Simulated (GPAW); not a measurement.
## ZrRu in GPAW: convergence with k mesh

Input of the first run (k mesh 2 × 2 × 2); the others differ in this setting and in those tied to it:

File run.py:

```python
import json
import numpy as np
from ase import Atoms
from ase.calculators.mixing import SumCalculator
from ase.constraints import FixSymmetry
from ase.io import read, write
from ase.optimize import BFGS
from dftd4.ase import DFTD4
from phonopy import Phonopy
from phonopy.structure.atoms import PhonopyAtoms
from gpaw import GPAW, PW, setup_paths

setup_paths.insert(0, '.')

atoms = read('POSCAR')

calc = GPAW(mode=PW(450),
            xc='PBEsol',
            kpts={'size': (2, 2, 2), 'gamma': True},
            occupations={'name': 'fermi-dirac', 'width': 0.05},
            nbands=27,
            convergence={'density': 1e-06, 'eigenstates': 1e-09},
            maxiter=150,
            txt='gpaw.txt')
atoms.calc = SumCalculator([calc, DFTD4(method='pbesol')])
atoms.set_constraint(FixSymmetry(atoms))
BFGS(atoms, trajectory='relax.traj', logfile='-').run(fmax=0.005, steps=40)
atoms.set_constraint()
energy = atoms.get_potential_energy()
forces = atoms.get_forces()
stress = atoms.get_stress()
calc.write('gs.gpw')
write('result.traj', atoms)
print('Cell:', atoms.cell.cellpar().round(4))
print(atoms.get_scaled_positions().round(5))

def force_constants(scale):
    unit = PhonopyAtoms(symbols=atoms.get_chemical_symbols(), cell=atoms.cell[:] * scale**(1 / 3),
                        scaled_positions=atoms.get_scaled_positions())
    ph = Phonopy(unit, supercell_matrix=np.diag([1, 1, 1]), primitive_matrix=np.eye(3), symprec=1e-4)
    ph.generate_displacements(distance=0.02)
    forces = []
    for i, sc in enumerate(ph.supercells_with_displacements):
        a = Atoms(sc.symbols, cell=sc.cell, scaled_positions=sc.scaled_positions, pbc=True)
        c = GPAW(mode=PW(450),
                 xc='PBEsol',
                 kpts={'size': (2, 2, 2), 'gamma': True},
                 occupations={'name': 'fermi-dirac', 'width': 0.05},
                 nbands=27,
                 convergence={'density': 1e-06, 'eigenstates': 1e-09},
                 maxiter=150,
                 txt=f'disp-{scale:.3f}-{i:02d}.txt')
        a.calc = SumCalculator([c, DFTD4(method='pbesol')])
        f = a.get_forces()
        forces.append(f - f.mean(axis=0))
        print(f'displacement {i}: drift', f.mean(axis=0).round(5), flush=True)
    ph.forces = forces
    ph.produce_force_constants()
    ph.symmetrize_force_constants()
    return ph

qpoints = [[0.0, 0.0, 0.0]]
results = {}
for scale in [1.0]:
    ph = force_constants(scale)
    ph.run_qpoints(qpoints)
    nu = ph.qpoints.frequencies * 33.35641  # THz to cm^-1
    results[f'{scale:.3f}'] = nu.tolist()
    for qp, f in zip(qpoints, nu):
        print(scale, np.round(qp, 4), f.round(2))
json.dump(results, open('phonons.json', 'w'))
```

Contents of POSCAR:

```
ZrRu
1.0
    3.2530000000      0.0000000000      0.0000000000
    0.0000000000      3.2530000000      0.0000000000
    0.0000000000      0.0000000000      3.2530000000
Ru Zr
1 1
Direct
    0.0000000000      0.0000000000      0.0000000000
    0.5000000000      0.5000000000      0.5000000000
```

Potentials or basis: PAW data sets generated in the run's folder for this functional, pw.

The run is started by

```console
$ gpaw-setup -f PBEsol Ru Zr
$ OMP_NUM_THREADS=1 python run.py
```

Hardware: 1 thread of Arm Neoverse V1, on a shared host.

Problem. The values tried are 2 × 2 × 2, 3 × 3 × 3, 4 × 4 × 4, 5 × 5 × 5, 6 × 6 × 6, 7 × 7 × 7, loosest first. From which on does the gap on the mesh stay within 0.01 eV of the tightest run that finished?

Solution. From 4 × 4 × 4 on.

```
   k mesh  energy less the tightest run, at zero smearing (meV/atom)  pressure (GPa)  gap on the mesh (eV)  highest phonon frequency (cm⁻¹)  SCF cycles  CPU time (s)  peak memory (GiB)
2 × 2 × 2                                                     598.28           -9.61                 0.000                              169          15            20               0.19
3 × 3 × 3                                                     -85.75           -6.25                 0.713                               59          11            17               0.19
4 × 4 × 4                                                      77.14           -5.85                 0.000                              187          11            27                0.2
5 × 5 × 5                                                     -30.79           -7.58                 0.000                              173          11            27                0.2
6 × 6 × 6                                                      27.28           -7.54                 0.000                              181          12            45               0.23
7 × 7 × 7                                                       0.00           -7.12                 0.000                              175          12            45               0.23
```

Not settled before the last step: the energy (to 1 meV/atom), the pressure (to 0.1 GPa), the highest phonon frequency (to 2 cm⁻¹). Meshes of other sizes hit other points, so gaps and Fermi surfaces needn't settle smoothly. The tightest run that finished is the yardstick and may itself not be fully converged.

Caveat, for the tightest run too: the cell is more than 3 GPa from zero pressure, which shifts response properties; the cutoff is short for stress and forces, so pressures can be off by a GPa or more; pairwise dispersion overbinds metals, which lowers pressure and volume.
